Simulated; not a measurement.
The system is SrNbO3.

```xyz
5
Lattice="4.0697 0.0000 0.0000 0.0000 4.0697 0.0000 0.0000 0.0000 4.0697" Properties=species:S:1:pos:R:3 pbc="T T T"
Nb    0.0000    0.0000    0.0000
Sr    2.0348    2.0348    2.0348
O     2.0348    0.0000    0.0000
O     0.0000    0.0000    2.0348
O     0.0000    2.0348    0.0000
```

The cell comes from a database or a generator and needn't be the stable form of this composition.

Base run:

- Program: an electronic-structure code
- Functional: r2SCAN
- Potentials or basis: all-electron LAPW, scalar-relativistic
- Cutoff: 350 eV
- Density cutoff: 1399 eV
- Basis error allowed: 0.002 eV/atom
- k mesh: 7 × 7 × 7
- Occupations: fermi-dirac, width 0.05 eV
- Spin: no spin polarisation

Its results: pressure -4.5 GPa.

Problem. The run is repeated on the same cell with these changes: functional from r2SCAN to LDA. What comes out?

Solution. Pressure -11.2 GPa.

Caveats: an odd number of electrons without spin polarisation forces a metal; a magnetic or distorted state may lie lower.

Not every run made on this cell is shown here.

Wall-clock times with 5 atoms in the input: LDA band structure, 16 s; r2SCAN band structure, 18 s. They ran on 4 threads of Arm Neoverse V1. This isn't a like-for-like benchmark. The hosts were shared, and the program was a development build.
